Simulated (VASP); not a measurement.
Runs of VASP 6.6.1 on ScAg. The structure is cubic, space group Pm-3m (No. 221). Conventional cell: a = 3.412 Å, b = 3.412 Å, c = 3.412 Å, α = 90.00°, β = 90.00°, γ = 90.00°. Ag (site symmetry m-3m) has 8 Sc at 2.95 Å as nearest neighbours. Sc (site symmetry m-3m) is surrounded by 8 Ag at 2.95 Å. 

```csv
task,level,potentials or basis,k mesh,cutoff (eV),smearing,grid for exact exchange (PRECFOCK),mesh quality,gap on the mesh (eV),pressure (GPa)
single point,RPBE,"VASP PAW PBE potentials, release 54 (Ag, Sc_sv)",8 × 8 × 8,520,gaussian 0.1 eV,-,not flagged,none,4.7
band structure,SCAN+D3(BJ),"VASP PAW PBE potentials, release 64 (Ag, Sc_sv)",8 × 8 × 8,520,methfessel-paxton 0.1 eV,-,not flagged,-,-2.7
optical spectrum,TPSS+D3,"VASP PAW PBE potentials, release 64 (Ag, Sc_sv)",8 × 8 × 8,520,methfessel-paxton 0.1 eV,-,not flagged,none,(a)
density of states,optB86b-vdW,"VASP PAW PBE potentials, release 54 (Ag, Sc_sv)",8 × 8 × 8,500,gaussian 0.05 eV,-,not flagged,none,-1.1
band structure,HSEsol+D4,"VASP PAW PBE potentials, release 64 (Ag, Sc_sv)",4 × 4 × 4,520,fermi-dirac 0.02 eV,Fast,coarse,-,(b)
```

Alike in all rows: no spin polarisation; cell as given.

**Question.** Estimate the missing entries.

**Answer.** (a) -2.3; (b) -4.1.

Caveats: some runs use coarse meshes; the PAW data sets were made with another functional, which shifts forces and pressure a little; pairwise dispersion overbinds metals, which lowers pressure and volume (some runs); spectra need much finer meshes, so this one isn't converged (some runs); independent-particle spectra lack excitons (some runs); the intraband (Drude) part of a metal's response may be missing (some runs).

A k mesh can miss the band edges, and the runs leave out spin-orbit coupling on Ag.

A gap of «none» marks a metal or a gap under the smearing width.

Runs at the PBE level aren't shown here.

Time and hardware: 5 timed runs behind this (inputs of 2 atoms) took 18 s to 21 min of wall time each (median 3.7 min), on one MPI rank of Intel Xeon Platinum 8488C (Sapphire Rapids). For example: RPBE single point, 18 s; SCAN+D3(BJ) band structure, 3.7 min; HSEsol+D4 band structure, 21 min. Launch command of the longest: `mpirun -np 1 vasp_std > vasp.out`. The times give a sense of scale, and aren't a controlled comparison. The hosts were shared with other jobs, which can slow a run.
